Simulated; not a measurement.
# Deforming Ac

```xyz
1
Lattice="0.0000 2.6555 2.6555 2.6555 0.0000 2.6555 2.6555 2.6555 0.0000" Properties=species:S:1:pos:R:3 pbc="T T T"
Ac    0.0000    0.0000    0.0000
```

The geometry is COD entry 9008458, unchecked; take it as a test cell.

Spin–orbit coupling is left out, though it moves levels of the heavy atoms by tenths of an eV or more.

All numbers below come from DFT, PBE, all-electron LAPW, scalar-relativistic.

The runs use a Γ-centred 11×11×11 k mesh, Fermi–Dirac smearing of 0.05 eV, basis error target 1 meV/atom, no spin polarisation.

The unchanged cell is at 6.42 GPa, so energy changes include a term −P ΔV where the volume moves.

In a metal, stresses and small energies carry noise from the k mesh.

x, y and z are the Cartesian axes of the cell as listed; fractional coordinates follow a strain, and an engineering shear is twice the off-diagonal strain component.

(1) With this change (x and y strained by +3 %, z held), what becomes of the energy and stress?

(2) With this change (x and y strained by -1.5 %, z held), what becomes of the energy and stress?

Results:

(1) Energy change -72 meV/atom; stress change (xx, yy, zz, yz, xz, xy) -2.61, -2.61, -1.97, 0.00, 0.00, 0.00 GPa, compression positive.

(2) Energy change +50 meV/atom; stress change (xx, yy, zz, yz, xz, xy) 1.45, 1.45, 1.18, 0.00, 0.00, 0.00 GPa, compression positive.

Cost: 3 timed runs behind this took 5.4 to 7.9 s of wall time each, on one thread of AMD EPYC 9R14 (Zen 4), where recorded. Some hosts were shared, and the program was a development build.
